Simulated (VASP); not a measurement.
# GeSe (Fm-3m) in VASP: further runs

One crystal, GeSe, is run at these levels: PBE, r2SCAN; tasks: dielectric tensor, Born charges, G0W0 quasiparticle levels.

Program: VASP 6.6.1. These are calculated values, not measurements. Logs are shortened: lines on timing, memory, paths and dates and some standing lists are left out, and cuts for length are marked.

**1. Starting point**

Symmetry: Fm-3m, No. 225, cubic system. Conventional cell: a = 5.617 Å, b = 5.617 Å, c = 5.617 Å, α = 90.00°, β = 90.00°, γ = 90.00°. Se (site symmetry m-3m) has 6 Ge at 2.81 Å as nearest neighbours. Around Ge (site symmetry m-3m) lie 6 Se at 2.81 Å.

Measurements of this composition are mostly on another form, of space group No. 62.

**2. Dielectric tensor, PBE**

INCAR

```
PREC     = Accurate       # precision mode
ENCUT    = 340            # plane-wave cutoff, eV
EDIFF    = 1E-8           # SCF threshold, eV
ISMEAR   = 0              # smearing method
SIGMA    = 0.01           # smearing width, eV
LREAL    = F              # projectors in reciprocal space
LASPH    = T              # aspherical terms in the spheres
NELM     = 100            # most SCF steps
ALGO     = Normal         # electronic algorithm
ISIF     = 2              # what is computed and relaxed
LWAVE    = F              # write WAVECAR
LCHARG   = F              # write CHGCAR
GGA      = PE             # functional
LEPSILON = T              # dielectric tensor by DFPT
```

KPOINTS

```
Automatic mesh
0
Gamma
  12 12 12
```

POSCAR

```
GeSe
1.0
    0.0000000000      2.8084536552      2.8084536552
    2.8084536552      0.0000000000      2.8084536552
    2.8084536552      2.8084536552      0.0000000000
Se Ge
1 1
Direct
    0.5000000000      0.5000000000      0.5000000000
    0.0000000000      0.0000000000      0.0000000000
```

Potentials or basis: VASP PAW PBE potentials, release 64 (Se, Ge_d).

Launch:

```
$ cat potpaw_PBE.64/Se/POTCAR potpaw_PBE.64/Ge_d/POTCAR > POTCAR
$ mpirun -np 1 vasp_std > vasp.out
```

OUTCAR:

```text
PREC = Accurate
   ENCUT = 340
   EDIFF = 1E-8
   ISMEAR = 0
   LREAL = F
   LASPH = T
   NELM = 100
   ISIF = 2
   GGA = PE
   LEPSILON = T

 Found     72 irreducible k-points:

 Following reciprocal coordinates:
            Coordinates               Weight
  0.000000  0.000000  0.000000      1.000000
  0.083333  0.000000  0.000000      8.000000
  0.166667  0.000000  0.000000      8.000000
  0.250000  0.000000  0.000000      8.000000
  0.333333  0.000000  0.000000      8.000000
  0.416667  0.000000  0.000000      8.000000
   k-points           NKPTS =     72   k-points in BZ     NKDIM =     72   number of bands    NBANDS=     14
   number of dos      NEDOS =    301   number of ions     NIONS =      2
   total plane-waves  NPLWV =  13824
   dimension x,y,z NGX =    24 NGY =   24 NGZ =   24
   dimension x,y,z NGXF=    48 NGYF=   48 NGZF=   48
   ions per type =               1   1
   NGX,Y,Z   is equivalent  to a cutoff of  10.05, 10.05, 10.05 a.u.
   NGXF,Y,Z  is equivalent  to a cutoff of  20.09, 20.09, 20.09 a.u.
 SYSTEM =  unknown system
   PREC   = accura    normal or accurate (medium, high low for compatibility)
   ISTART =      0    job   : 0-new  1-cont  2-samecut
   ICHARG =      2    charge: 1-file 2-atom 10-const
   ISPIN  =      1    spin polarized calculation?
   LNONCOLLINEAR =      F non collinear calculations
   LSORBIT =      F    spin-orbit coupling
   LASPH  =      T    aspherical Exc in radial PAW
   ENCUT  =  340.0 eV  24.99 Ry    5.00 a.u.   5.97  5.97  5.97*2*pi/ulx,y,z
   NELM   =    100;   NELMIN=  2; NELMDL= -5     # of ELM steps
   EDIFF  = 0.1E-07   stopping-criterion for ELM
   LREAL  =      F    real-space projection
   EDIFFG = 0.1E-06   stopping-criterion for IOM
   NSW    =      0    number of steps for IOM
   IBRION =     -1    ionic relax: 0-MD 1-quasi-New 2-CG
   NFREE  =      0    steps in history (QN), initial steepest desc. (CG)
   ISIF   =      2    stress and relaxation
   ISYM   =      2    0-nonsym 1-usesym 2-fastsym
   POTIM  = 0.5000    time-step for ionic-motion
   TEBEG  =    0.0;   TEEND  =   0.0 temperature during run
   PSTRESS=    0.0 pullay stress
   NELECT =      20.0000    total number of electrons
   NUPDOWN=      -1.0000    fix difference up-down
   EMIN   =  10.00;   EMAX   =-10.00  energy-range for DOS
   EFERMI =   0.00;   METHOD = LEGACY
   ISMEAR =     0;   SIGMA  =   0.01  broadening in eV -4-tet -1-fermi 0-gaus
   EFERMI_NEDOS =   21; number of points for ismear=-14 and -15
   IALGO  =     38    algorithm
   IMIX   =      4    mixing-type and parameters
     AMIX     =   0.40;   BMIX     =  1.00
     AMIX_MAG =   1.60;   BMIX_MAG =  1.00
  volume/ion in A,a.u.               =      22.15       149.49
  Fermi-wavevector in a.u.,A,eV,Ry     =   1.255859  2.373230 21.458864  1.577182
  Thomas-Fermi vector in A             =   2.389595
   LORBIT       =      0    0 simple, 1 ext, 2 COOP (PROOUT), +10 PAW based schemes
   GGA     = PE    functional components
   LHFCALC =     F    Hartree Fock is set to
   AEXX    =    0.0000 exact exchange contribution
   IVDW    =     0    specifies the selected vdW correction
   LEPSILON=     T    determine dielectric tensor
   LRPA    =     F    only Hartree local field effects (RPA)
 non-spin polarized calculation
 Gauss-broadening in eV      SIGMA  =   0.01
  energy-cutoff  :      340.00
  volume of cell :       44.30
 maximum number of plane-waves:       648
   NGX = 11   NGY = 11   NGZ = 11

--------------------------------------- Ionic step        1  -------------------------------------------

 number of electron      19.9999961 magnetization

 E-fermi :   5.3713     XC(G=0): -10.1454

 val. band max:        5.2811089313   @ k =   0.5000   0.0000   0.0000
 cond. band min:       5.4188396657   @ k =   0.5000   0.0000   0.0000
 fundamental gap:      0.1377307344
 Fermi energy:         5.3713076209

 k-point     1 :       0.0000    0.0000    0.0000
  band No.  band energies     occupation
      1     -19.8798      2.00000
      2     -19.8798      2.00000
      3     -19.8771      2.00000
      4     -19.8771      2.00000
      5     -19.8771      2.00000
      6      -9.6674      2.00000
      7      -0.2358      2.00000
      8       2.9290      2.00000
      9       2.9290      2.00000
     10       2.9290      2.00000
     11       9.3304      0.00000
     12       9.3304      0.00000
     13       9.3305      0.00000
     14      11.2413      0.00000

 k-point     2 :       0.0833    0.0000    0.0000
  band No.  band energies     occupation
      1     -19.8799      2.00000
      2     -19.8799      2.00000
      3     -19.8770      2.00000
      4     -19.8768      2.00000
      5     -19.8768      2.00000
      6      -9.5984      2.00000
      7      -0.6002      2.00000
      8       2.9325      2.00000
      9       2.9325      2.00000
     10       3.1766      2.00000
     11       8.9246      0.00000
     12       8.9246      0.00000
     13       8.9507      0.00000
     14      11.2328      0.00000

 k-point     3 :       0.1667    0.0000    0.0000
  band No.  band energies     occupation
      1     -19.8804      2.00000
      2     -19.8804      2.00000
      3     -19.8768      2.00000
      4     -19.8760      2.00000
      5     -19.8760      2.00000
      6      -9.3965      2.00000
      7      -1.4296      2.00000
      8       2.9492      2.00000
      9       2.9492      2.00000
     10       3.6695      2.00000
     11       8.0955      0.00000
     12       8.0955      0.00000
     13       8.1505      0.00000
     14      11.3420      0.00000

 k-point     4 :       0.2500    0.0000    0.0000
  band No.  band energies     occupation
      1     -19.8812      2.00000
      2     -19.8811      2.00000
      3     -19.8766      2.00000
      4     -19.8748      2.00000
      5     -19.8748      2.00000
      6      -9.0814      2.00000
      7      -2.3963      2.00000
      8       2.9909      2.00000
      9       2.9909      2.00000
     10       4.1404      2.00000
     11       7.2453      0.00000
     12       7.2453      0.00000
     13       7.2984      0.00000
     14      11.7865      0.00000

 k-point     5 :       0.3333    0.0000    0.0000
  band No.  band energies     occupation
      1     -19.8819      2.00000
      2     -19.8819      2.00000
      3     -19.8763      2.00000
      4     -19.8735      2.00000
      5     -19.8735      2.00000
      6      -8.6979      2.00000
      7      -3.3099      2.00000
      8       3.0609      2.00000
      9       3.0609      2.00000
     10       4.5384      2.00000
     11       6.5292      0.00000
     12       6.5346      0.00000
     13       6.5346      0.00000
     14      12.6247      0.00000

 k-point     6 :       0.4167    0.0000    0.0000
  band No.  band energies     occupation
      1     -19.8825      2.00000
      2     -19.8825      2.00000
      3     -19.8761      2.00000
      4     -19.8726      2.00000
      5     -19.8726      2.00000
      6      -8.3441      2.00000
      7      -4.0038      2.00000
      8       3.1374      2.00000
      9       3.1374      2.00000
     10       4.9156      2.00000
     11       5.8825      0.00000
     12       6.0532      0.00000
     13       6.0532      0.00000
     14      13.7629      0.00000

 [... further k-points ...]

  FORCE on cell =-STRESS in cart. coord.  units (eV):
  Direction    XX          YY          ZZ          XY          YZ          ZX
  --------------------------------------------------------------------------------------
  -------------------------------------------------------------------------------------
  Total        0.4229947      0.4229947      0.4229947      0.0000000      0.0000000      0.0000000
  in kB       15.2972627     15.2972627     15.2972627      0.0000000      0.0000000      0.0000000
  external PRESSURE =      15.2972627 kB  Pullay stress =       0.0000000 kB

 VOLUME and BASIS-vectors are now :
 -----------------------------------------------------------------------------
  energy-cutoff  :      340.00
  volume of cell :       44.30
      direct lattice vectors                 reciprocal lattice vectors
     0.000000000  2.808453655  2.808453655    -0.178033915  0.178033915  0.178033915
     2.808453655  0.000000000  2.808453655     0.178033915 -0.178033915  0.178033915
     2.808453655  2.808453655  0.000000000     0.178033915  0.178033915 -0.178033915

 POSITION                                       TOTAL-FORCE (eV/Angst)
 -----------------------------------------------------------------------------------
      2.80845      2.80845      2.80845         0.000000      0.000000     -0.000000
      0.00000      0.00000      0.00000        -0.000000     -0.000000      0.000000
 -----------------------------------------------------------------------------------
    total drift:                                0.000000     -0.000000     -0.000000

  FREE ENERGIE OF THE ION-ELECTRON SYSTEM (eV)
  ---------------------------------------------------
  free  energy   TOTEN  =        -8.4425342799 eV

  energy  without entropy=       -8.4425342799  energy(sigma->0) =       -8.44253428

 HEAD OF MICROSCOPIC STATIC DIELECTRIC TENSOR (INDEPENDENT PARTICLE, excluding Hartree and local field effects)
 ------------------------------------------------------
          89.464326     0.000000     0.000000
           0.000000    89.464326    -0.000000
           0.000000     0.000000    89.464326
 ------------------------------------------------------

 Free energy of the ion-electron system (eV)
  ---------------------------------------------------
  ---------------------------------------------------
  free energy    TOTEN  =       -10.93995107 eV

  energy without entropy =      -10.93995107

------------------------ aborting loop because EDIFF is reached ----------------------------------------

--------------------------------------- Ionic step        2  -------------------------------------------

------------------------ aborting loop because EDIFF is reached ----------------------------------------

--------------------------------------- Ionic step        3  -------------------------------------------

 Free energy of the ion-electron system (eV)
  ---------------------------------------------------
  ---------------------------------------------------
  free energy    TOTEN  =       -10.93864127 eV

  energy without entropy =      -10.93864127

------------------------ aborting loop because EDIFF is reached ----------------------------------------

 PIEZOELECTRIC TENSOR FIELD DIRECTION 3  (e Angst)
 -----------------------------------------------------------------------------
     0.02399  0.00000  0.00000           (  0.00000  0.00000  0.00000)
     0.00000  0.02399 -0.00000           (  0.00000  0.00000 -0.00000)
     0.00000 -0.00000 -0.03172           (  0.00000 -0.00000 -0.00001)

 PIEZOELECTRIC TENSOR FIELD DIRECTION 3  (C/m^2)
 -----------------------------------------------------------------------------
     0.00868  0.00000  0.00000
     0.00000  0.00868 -0.00000
     0.00000 -0.00000 -0.01147

 MACROSCOPIC STATIC DIELECTRIC TENSOR (including local field effects in DFT)
 ------------------------------------------------------
          88.268288     0.000000     0.000000
           0.000000    88.268288     0.000000
          -0.000000     0.000000    88.268288
 ------------------------------------------------------

 PIEZOELECTRIC TENSOR (including local field effects)  for field in x, y, z        (e  Angst)
          XX          YY          ZZ          XY          YZ          ZX
  --------------------------------------------------------------------------------
  x     0.00000     0.00000     0.00000     0.00000     0.00000     0.00000
  y     0.00000     0.00000     0.00000     0.00000     0.00000     0.00000
  z     0.00000     0.00000     0.00000     0.00000     0.00000     0.00000

 PIEZOELECTRIC TENSOR (including local field effects)  for field in x, y, z        (C/m^2)
          XX          YY          ZZ          XY          YZ          ZX
  --------------------------------------------------------------------------------
  x     0.00000     0.00000     0.00000     0.00000     0.00000     0.00000
  y     0.00000     0.00000     0.00000     0.00000     0.00000     0.00000
  z     0.00000     0.00000     0.00000     0.00000     0.00000     0.00000

 BORN EFFECTIVE CHARGES (including local field effects) (in |e|, cummulative output)
 ---------------------------------------------------------------------------------
 ion    1
    1    -8.30762     0.00000     0.00000
    2     0.00000    -8.30762     0.00000
    3     0.00000     0.00000    -8.30762
 ion    2
    1     8.30762     0.00000     0.00000
    2     0.00000     8.30762     0.00000
    3     0.00000     0.00000     8.30762
```

Run time: 2.2 min. Hardware: 1 thread of Intel Xeon Platinum 8559C (Emerald Rapids), shared host; peak memory 0.27 GiB.

These settings aren't checked as converged: the numbers below hold their error.

Results:

```
Band gap on the k mesh                  : 0.14 eV, direct
Electronic dielectric tensor (diagonal) : 88.27
Born charges (mean of the diagonal)     : Se -8.31; Ge +8.31 e
```

Caveat: the cutoff is under 1.25 times the usual one of these potentials, so pressure, stress and relaxed cells hold a basis-set (Pulay) error; the gap is small at this level, which inflates the dielectric constant.

[end of part 1 of 3]
